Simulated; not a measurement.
## Te

```
Te
1.0
     3.82029   -2.14820    0.00000
     3.82029    2.14820    0.00000
    -0.09429    0.00000    5.97609
Te
3
Direct
  0.69055 0.69055 0.66119
  0.30945 0.30945 0.33881
  0.00000 0.00000 0.00000
```

Atom numbers follow the list: Te1, Te2, Te3.

Conventional cell: a = 7.641 Å, b = 4.296 Å, c = 5.977 Å, α = 90.00°, β = 90.90°, γ = 90.00°. Around Te (atom 1) lie 6 Te at 3.03 to 3.47 Å. Te (atom 3) is surrounded by 6 Te at 3.09 to 3.31 Å.

Structure from Materials Project entry mp-570459 (possibly hypothetical), not relaxed further.

Spin–orbit coupling is left out, though it moves levels of the heavy atoms by tenths of an eV or more.

Level of theory: DFT, r2SCAN, all-electron LAPW, scalar-relativistic.

Settings: a Γ-centred 10×10×6 k mesh, Fermi–Dirac smearing of 0.08 eV, basis error target 1 meV/atom, no spin polarisation.

| Item | Value |
| --- | --- |
| Band gap | none at this level of theory (metallic, semimetallic, or a small gap that the functional closes) |
| Stress xx, yy, zz (compression positive) | 0.01, 0.28, -0.13 GPa |
| Largest force | 0.0006 Ry/bohr on Te1 |
| Density of states at the Fermi level (0.2 eV bin) | 0.06 states/eV per cell |
| Volume per atom | 32.70 Å³ |
| Pressure at this cell | 0.05 GPa |

Timing: the run behind this (3 atoms in its input) took 93 s on one thread (processor not recorded). The program was a development build.
